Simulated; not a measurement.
# MnNi₃ (Pm-3m): the volume from the results

The reference geometry is a structure as deposited in COD; nothing is relaxed.

Functional, mesh and filling: PBE, 8×8×8 k mesh, Fermi–Dirac smearing of 0.03 eV. PAW means the program on its default frozen-core files. Site moments are integrated in spheres about the atoms.

The input and its command:

```yaml
crystal:
  lattice:
    - [3.593, 0.0, 0.0]
    - [0.0, 3.593, 0.0]
    - [0.0, 0.0, 3.593]
  atoms:
    - { symbol: Mn, position: [0.0, 0.0, 0.0], spin: 4.0 }
    - { symbol: Ni, position: [0.0, 0.5, 0.5], spin: 1.5 }
    - { symbol: Ni, position: [0.5, 0.0, 0.5], spin: 1.5 }
    - { symbol: Ni, position: [0.5, 0.5, 0.0], spin: 1.5 }
magnetization:
  spin_polarized: true
kpoints:
  mp_grid: { grid: [8, 8, 8] }
scf:
  occupations: { method: fermi_dirac, width: 0.03 }
  lower_state_search: "off"
hamiltonian:
  xc: pbe
  pseudopotentials: { kind: paw }
output:
  forces: true
  stress: true
  eigenvalues: true
  populations: true
  write_density: true
  write_potential: true
  elf: true
  volumetric_format: npy
```

Command: `dft run input.yaml --threads 2 --pin off --max-ram 6144MiB --backend cpu --events-out ev --progress --plain --runs-dir out`

The cell is scaled evenly, and every run starts from the same moments. Some of the runs:

```tsv
V/V₀	cell moment (μB)	largest site moment (μB)	F − F(V₀) (meV/atom)	pressure (GPa)
0.86	4.39	2.79	113	30.9
0.96	4.85	3.12	-1	3.4
1.04	5.15	3.36	19	-9.2
```

**Question.** Another run of the series gave cell moment (μB) = 4.66, largest site moment (μB) = 2.98, F − F(V₀) (meV/atom) = 22, pressure (GPa) = 12.3. At which V/V₀ was it made?
A. 0.8
B. 0.92
C. 1.1
D. 0.66
E. 1.25
F. 0.74

**Answer.** B. V/V₀ = 0.92.

**Question.** Another run of the series gave cell moment (μB) = 4.02, largest site moment (μB) = 2.58, F − F(V₀) (meV/atom) = 302, pressure (GPa) = 57.8. At which V/V₀ was it made?
A. 0.92
B. 0.8
C. 0.66
D. 0.74
E. 1.25
F. 1.1

**Answer.** B. V/V₀ = 0.8.

The whole series:

| V/V₀ | cell moment (μB) | largest site moment (μB) | F − F(V₀) (meV/atom) | pressure (GPa) |
| --- | --- | --- | --- | --- |
| 0.66 | 3.15 | 2.05 | 1413 | 180.7 |
| 0.74 | 3.48 | 2.33 | 632 | 96.6 |
| 0.8 | 4.02 | 2.58 | 302 | 57.8 |
| 0.86 | 4.39 | 2.79 | 113 | 30.9 |
| 0.92 | 4.66 | 2.98 | 22 | 12.3 |
| 0.96 | 4.85 | 3.12 | -1 | 3.4 |
| 1 | 5.04 | 3.26 | 0 | -3.5 |
| 1.04 | 5.15 | 3.36 | 19 | -9.2 |
| 1.1 | 5.31 | 3.49 | 73 | -15.4 |
| 1.25 | 5.65 | 3.74 | 293 | -23.7 |

Under strong compression frozen cores are worth checking against an all-electron run. The runs typed with the search for lower states off end where their start leads. These are results for the start and cell typed. The real compound can order otherwise, in a larger cell, or not at all, since semilocal functionals at zero temperature often overstate magnetism.

Timing: 10 timed runs behind this (inputs of 4 atoms) took 3.2 to 5.4 s of wall time each (median 4.2 s), on 2 threads of Intel Xeon 6975P-C (Granite Rapids). The hosts were shared, and the program was a development build.
